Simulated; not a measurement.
Theory: DFT PBE, scalar-relativistic, plane waves, PAW. Settings: cutoff 420 eV, Γ-centred meshes spaced at most about 0.3 Å⁻¹ (2π included), Gaussian smearing. No spin polarisation.

Temperature and zero-point effects are left out.

Two forms of Na2Se were relaxed alike.

A.

```cif
data_structure
_symmetry_space_group_name_H-M 'F-43m'
_symmetry_Int_Tables_number 216
_cell_length_a 6.6932
_cell_length_b 6.6932
_cell_length_c 6.6932
_cell_angle_alpha 90.000
_cell_angle_beta 90.000
_cell_angle_gamma 90.000
_cell_volume 299.85
loop_
_atom_site_label
_atom_site_type_symbol
_atom_site_symmetry_multiplicity
_atom_site_Wyckoff_symbol
_atom_site_fract_x
_atom_site_fract_y
_atom_site_fract_z
_atom_site_occupancy
Na1 Na 4 a 0.00000 0.00000 0.00000 1
Na2 Na 4 d 0.25000 0.25000 0.75000 1
Se1 Se 4 c 0.25000 0.25000 0.25000 1
```

B.

```cif
data_structure
_symmetry_space_group_name_H-M 'Fm-3m'
_symmetry_Int_Tables_number 225
_cell_length_a 6.8486
_cell_length_b 6.8486
_cell_length_c 6.8486
_cell_angle_alpha 90.000
_cell_angle_beta 90.000
_cell_angle_gamma 90.000
_cell_volume 321.22
loop_
_atom_site_label
_atom_site_type_symbol
_atom_site_symmetry_multiplicity
_atom_site_Wyckoff_symbol
_atom_site_fract_x
_atom_site_fract_y
_atom_site_fract_z
_atom_site_occupancy
Na1 Na 8 c 0.25000 0.75000 0.75000 1
Se1 Se 4 a 0.00000 0.00000 0.00000 1
```

Task: Which placement of the atoms is lower in energy, and by how much?

Result: B is lower, by 224 meV/atom. The two share one framework of sites and differ in which element sits where. A has space group F-43m (No. 216), 25.0 Å³/atom and a gap of 1.67 eV on its mesh; B has the anti-fluorite type, space group Fm-3m (No. 225), 26.8 Å³/atom and a gap of 2.01 eV. Counting Se atoms around Na (those within 1.25 times the shortest such distance or 1.15 times the sum of covalent radii; a slash parts the counts of unlike sites), A has Na 4/6 and B has Na 4. The lower one is the more open, so pressure narrows the difference. Origin: A, invented; B, reached from a cell as deposited in COD, among other starts. Shaken at random and relaxed again, B came back. Checks on B: no imaginary mode on a 2×2×2 q mesh.

Kohn–Sham gaps at this level usually fall short of measured ones. Cells without such a test can be saddle points.
